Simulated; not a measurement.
# Telling polymorphs of La2Ti2O7 apart by 47Ti

All values are calculated (DFT, PBE, plane waves and PAW, scalar-relativistic, 420 eV cutoff), not measured. Q(47Ti) = 302.0 mb, I = 5/2. The cells come from the COD and the Materials Project (computed, not necessarily observed phases), with the atoms as given or relaxed (PBE, cell held). Calculated pressures reach 4 GPa in size and forces 0.2 eV/Å in them. Spin–orbit coupling is left out, which moves gradients at and beside heavy atoms (La) by some per cent and at some sites by far more.

**Question.** Rank the structures by their largest 47Ti |C_Q|, smallest first.
A. P2_1, 44 atoms in the cell run; Ti sites: (1) 6 O at 1.81–2.24 Å. (2) 6 O at 1.81–2.27 Å. (3) 6 O at 1.83–2.25 Å. (4) 6 O at 1.78–2.29 Å.
B. Cmc2_1, 22 atoms in the cell run; Ti sites: (1) 6 O at 1.80–2.26 Å. (2) 6 O at 1.80–2.25 Å.
C. Fd-3m, 22 atoms in the cell run; Ti site: 6 O at 2.01 Å

**Answer.** C (15.6 MHz), B (23.7 MHz), A (33.8 MHz).

Timing: 3 timed runs behind this (inputs of 22 to 44 atoms) needed 29 s to 5.8 min of wall time each, on 1 to 4 threads of Arm Neoverse V2 or Intel Xeon Platinum 8259CL (Skylake/Cascade Lake). The hosts were shared, and the program was a development build.
